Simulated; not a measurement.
**GaSe: the effect of exact exchange**

GaSe:

```
Se Ga
1.0
     1.88709    1.08951    8.70470
    -1.88709    1.08951    8.70470
     0.00000   -2.17902    8.70470
Se Ga
2 2
Direct
  0.57597 0.57597 0.57597
  0.75767 0.75767 0.75767
  0.95354 0.95354 0.95354
  0.04681 0.04681 0.04681
```

Measurements of this composition are mostly on another form, of space group No. 187.

Alike in all runs:

| Item | Value |
| --- | --- |
| Program | unnamed code |
| Task | single point |
| Functional | HSE06 form with a typed share of exact exchange |
| Potentials or basis | built-in PAW |
| Cutoff | 420 eV (not typed: the program's choice for these potentials) |
| k mesh | 4 × 4 × 4 |
| Occupations | fermi-dirac, width 0.05 eV |
| Spin | no spin polarisation |

```tsv
exact exchange	gap on the mesh (eV)	pressure (GPa)	largest force (eV/Å)
0.25	2.25	0.6	0.16
0.3	2.45	0.3	0.20
0.4	2.86	-0.4	0.29
0.5	3.24	-0.9	0.37
0.05	1.51	1.9	0.20
0.1	1.68	1.6	0.15
0.15	1.87	1.2	0.09
0.2	?	?	?
```

**Question.** What does the run with exact exchange 0.2 give?

**Answer.** gap on the mesh 2.06 eV; pressure 0.9 GPa; largest force 0.12 eV/Å.

Worked out: A straight line through the other rows of the gap on the mesh, of slope 3.88 eV per unit of exact exchange, gives 2.07 eV, against the run's 2.06. A straight line through the other rows of the pressure, of slope -6.31 GPa per unit of exact exchange, gives 0.9 GPa, against the run's 0.9. The largest force follows no smooth curve through the other rows.

Caveats: all runs use coarse meshes; the PAW data sets come from PBE, with cores solved anew for the run's functional, which leaves a small shift of forces and pressure; the thresholds are loose for stress.

A k mesh can miss the band edges.

Run times: 8 timed runs behind this (inputs of 4 atoms) took 90 s to 2.5 min of wall time each (median 2 min), on 2 threads of Intel Xeon at 2.7 GHz. Launch command: `dft run input.yaml --threads 2 --pin off --max-ram 5632MiB --backend cpu --events-out ev --progress --plain --runs-dir out`. The hosts were shared, and the program was a development build.
